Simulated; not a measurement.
## TiPt: band structure with PBEsol

Crystal: TiPt.

```
CELL_PARAMETERS angstrom
3.19200 0.00000 0.00000
0.00000 3.19200 0.00000
0.00000 0.00000 3.19200
ATOMIC_POSITIONS crystal
Pt 0.00000 0.00000 0.00000
Ti 0.50000 0.50000 0.50000
```

- Program: an electronic-structure code
- Task: band structure
- Functional: PBEsol
- Potentials or basis: built-in PAW
- Cutoff: 420 eV (not typed: the program's choice for these potentials)
- k mesh: 6 × 6 × 6
- Occupations: fermi-dirac, width 0.05 eV
- Spin: spin-orbit coupling, no magnetisation
- Path: [["G", "X", "M", "G", "R", "X"], ["M", "R"]]
- Points for each segment of the path: 14

- Pressure: -9.7 GPa
- Band gap on the k mesh: none (metal or under the smearing width)

Levels at the corners of the path, in eV from the Fermi level:
```csv
point,band 26,band 27,band 28,band 29,band 30,band 31,band 32,band 33,band 34,band 35
Γ,-3.26,-2.58,-2.58,0.61,0.61,0.61,0.61,2.14,2.14,2.14
X,-3.23,-2.31,-2.31,-1.03,-1.03,-0.72,-0.72,0.06,0.06,0.22
M,-1.58,-0.93,-0.93,-0.53,-0.53,0.27,0.27,1.02,1.02,2.13
Γ,-3.26,-2.58,-2.58,0.61,0.61,0.61,0.61,2.14,2.14,2.14
R,-1.79,-1.79,-1.79,-1.46,-1.46,-1.46,-1.46,2.19,2.19,2.19
X,-3.23,-2.31,-2.31,-1.03,-1.03,-0.72,-0.72,0.06,0.06,0.22
M,-1.58,-0.93,-0.93,-0.53,-0.53,0.27,0.27,1.02,1.02,2.13
R,-1.79,-1.79,-1.79,-1.46,-1.46,-1.46,-1.46,2.19,2.19,2.19
```

It took 18 s on 2 threads of Intel(R) Xeon(R) Processor @ 2.50GHz (Skylake/Cascade Lake), with other jobs on the host, peak memory 0.48 GiB.

Caveat: the PAW data sets come from PBE, with cores solved anew for the run's functional, which leaves a small shift of forces and pressure.
